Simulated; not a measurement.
A plane-wave DFT run (scalar-relativistic PAW potentials unless the input names others): input and command.

```yaml
crystal:
  lattice:
    - [-3.0683767195, 3.0683767195, 2.5198993614]
    - [3.0683767195, -3.0683767195, 2.5198993614]
    - [3.0683767195, 3.0683767195, -2.5198993614]
  atoms:
    - { symbol: Ta, position: [0.6630661939, 0.8369338061, 0.5] }
    - { symbol: Ta, position: [0.8369338061, 0.3369338061, 0.1738676123] }
    - { symbol: Ta, position: [0.3369338061, 0.1630661939, 0.5] }
    - { symbol: Ta, position: [0.1630661939, 0.6630661939, 0.8261323878] }
    - { symbol: Si, position: [0.2301579377, 0.2301579377, 0.0] }
    - { symbol: Si, position: [0.75, 0.75, 0.0] }
basis:
  ecutwfc: 420
kpoints:
  mp_grid: { grid: [12, 12, 12], kspacing: 0.3 }
hamiltonian:
  xc: pbesol
scf:
  occupations: { method: gaussian, width: 0.15 }
  max_iter: 75
output:
  forces: true
  eigenvalues: true
  stress: true
```

```bash
dft run input.yaml --threads 2 --pin off --max-ram 5120MiB --backend cpu --events-out ev --progress --plain --runs-dir out
```

Q: Will this input run?

A: The program refuses it, because of a mesh typed together with a spacing (kpoints.mp_grid.kspacing: not typed → 0.3). Without that key it is accepted.

Abridged log:
```
Error: invalid value for `kpoints.mp_grid.kspacing`: mutually exclusive with `grid` — set one or the other
```